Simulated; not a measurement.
Method: DFT PBE, scalar-relativistic, plane waves, PAW.

Plane waves to 420 eV, a k mesh through Γ of 6×6×6 on the computed 4-atom cell and Gaussian smearing (0.02 eV); no spin polarisation.

```yaml
crystal:
  lattice:
    - [2.16174, -6.72060, 0.00000]
    - [2.16174, 6.72060, 0.00000]
    - [0.00000, 0.00000, 5.02573]
  atoms:
    - { symbol: Tl, position: [0.59938, 0.40062, 0.25000] }
    - { symbol: Tl, position: [0.40062, 0.59938, 0.75000] }
    - { symbol: I, position: [0.87345, 0.12655, 0.25000] }
    - { symbol: I, position: [0.12655, 0.87345, 0.75000] }
```

(1) Is this geometry at equilibrium? Which atom feels the largest force?

(2) Give all forces and the stress.

Spin–orbit coupling is left out, which can shift energies with elements as heavy as these.

Results:

(1) It isn't. Atom 3 (I) feels (0.00, 0.34, 0.00) eV/Å, 0.340 eV/Å in size, and symmetry-related atoms feel the same size.

(2)
| atom | Fx | Fy | Fz |
| --- | --- | --- | --- |
| Tl1 | 0.000 | -0.131 | 0.000 |
| Tl2 | 0.000 | 0.131 | 0.000 |
| I3 | 0.000 | 0.340 | 0.000 |
| I4 | 0.000 | -0.340 | 0.000 |
Stress (GPa, compression positive):
```
4.38 0.00 0.00
0.00 0.83 0.00
0.00 0.00 4.69
```

The PBE single point behind this (4 atoms in its input) took 11 s of wall time on one thread (processor not recorded). The program was a development build.
